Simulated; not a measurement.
Crystal: PbS.

```
Pb S
1.0
     4.08970    0.00000    0.00000
    -2.04485    3.54178    0.00000
     0.00000    0.00000    3.78817
Pb S
1 1
Direct
  0.00000 0.00000 0.00000
  0.66667 0.33333 0.50000
```

Measurements of this composition are mostly on another form, of space group No. 225.

```yaml
Program: an electronic-structure code
Task: relaxation of cell and atoms
Functional: r2SCAN
Dispersion: D4
Potentials_or_basis: all-electron LAPW, scalar-relativistic
Basis_error_allowed: 0.001 eV/atom
k_mesh: 8 × 8 × 7
Occupations: fermi-dirac, width 0.05 eV
Spin: no spin polarisation
```

At the start: volume 27.44 Å³/atom.

Task: How do energy, volume and symmetry change on relaxing?

Result: Over 5 steps the energy falls by 4.4 meV/atom and the volume is 26.57 Å³/atom (-3.2 %); space group P-6m2 (No. 187, to 0.05 Å).

The path:
```
step  energy change (eV)  largest force (eV/Å)  volume (Å³)
   1              0.0000                0.0000        54.87
   2             -0.0073                0.0000        52.45
   3             -0.0089                0.0000        53.15
   4             -0.0089                0.0000        53.14
   5             -0.0089                0.0000        53.14
```

Final structure:
```xyz
2
Lattice="4.0334 0.0000 0.0000 -2.0167 3.4931 0.0000 0.0000 0.0000 3.7716" Properties=species:S:1:pos:R:3 pbc="T T T"
Pb    0.0000    0.0000    0.0000
S     2.0167    1.1644    1.8858
```

Cost: the r2SCAN+D4 cell relaxation behind this (2 atoms in its input) needed 54 s of wall time on one thread of Arm Neoverse V2, with a peak memory of 0.37 GiB. Command: `dft run input.yaml --threads 1 --pin off --max-ram 3072MiB --backend cpu --events-out ev --progress --plain --runs-dir out`. The host was shared, and the program was a development build.
